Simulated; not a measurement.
## Ti: the effect of functional

Ti:

```
Ti
1.0
     0.00000    2.05671    2.05671
     2.05671    0.00000    2.05671
     2.05671    2.05671    0.00000
Ti
1
Direct
  0.00000 0.00000 0.00000
```

This isn't the form of Ti at room conditions, which is hcp.

The cell isn't the ideal one: volume scaled by 1.04.

Alike in all runs:

```yaml
Program: an electronic-structure code
Task: single point
Potentials_or_basis: all-electron LAPW, scalar-relativistic
Cutoff: 218 eV (chosen from the basis error)
Basis_error_allowed: 0.001 eV/atom
k_mesh: 11 × 11 × 11
Occupations: fermi-dirac, width 0.05 eV
Spin: no spin polarisation
```

```tsv
functional	pressure (GPa)
LDA	-8.9
PBEsol	-4.6
r2SCAN	?
```

Question: What does the run with functional r2SCAN give?

Answer: Pressure -0.3 GPa.

Time and hardware: 3 timed runs behind this took 2.2 to 3.3 s of wall time each, on one thread of AMD EPYC 7R13 (Zen 3). The hosts were shared, and the program was a development build.
